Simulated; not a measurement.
Input of a run:

The input input.yaml:

```yaml
crystal:
  lattice:
    - [3.914, 0.0, 0.0]
    - [0.0, 3.914, 0.0]
    - [0.0, 0.0, 5.933]
  atoms:
    - { symbol: Ge, position: [0.0, 0.5, 0.72] }
    - { symbol: Ge, position: [0.5, 0.0, 0.28] }
    - { symbol: Mn, position: [0.5, 0.5, 0.0], spin: 4.0 }
    - { symbol: Mn, position: [0.0, 0.0, 0.0], spin: 4.0 }
    - { symbol: Al, position: [0.0, 0.5, 0.273] }
    - { symbol: Al, position: [0.5, 0.0, 0.727] }
hamiltonian:
  xc: pbesol
  pseudopotentials: { kind: paw }
magnetization:
  spin_polarized: true
  initial_magnetization: 8.0
  spin_locking: { lock_magnetization: hard }
kpoints:
  mp_grid: { grid: [6, 6, 4] }
scf:
  occupations: { method: fermi_dirac, width: 0.05 }
  lower_state_search: "off"
output:
  forces: true
  stress: true
  eigenvalues: true
  write_density: true
  write_potential: true
  elf: true
  volumetric_format: npy
```

Potentials or basis: built-in PAW.

Command:

```bash
$ dft run input.yaml --threads 2 --pin off --max-ram 5632MiB --backend cpu --events-out ev --progress --plain --runs-dir out
```

(1) What does it give for the pressure?

(2) Predict the largest force.

## Answers

(1) 9.7 GPa.

(2) 1.739 eV/Å.

Caveat: the total moment is fixed, so each spin has its own Fermi level; the PAW data sets come from PBE, with cores solved anew for the run's functional, which leaves a small shift of forces and pressure; forces of over 1 eV/Å show positions far from the minimum, so gaps and moduli don't describe the material at rest; the thresholds are loose for stress.

The PBEsol single point behind this (6 atoms in its input) took 9.6 s of wall time on 2 threads of Intel Xeon Platinum 8259CL (Skylake/Cascade Lake), with a peak memory of 0.56 GiB. The host was shared, and the program was a development build.
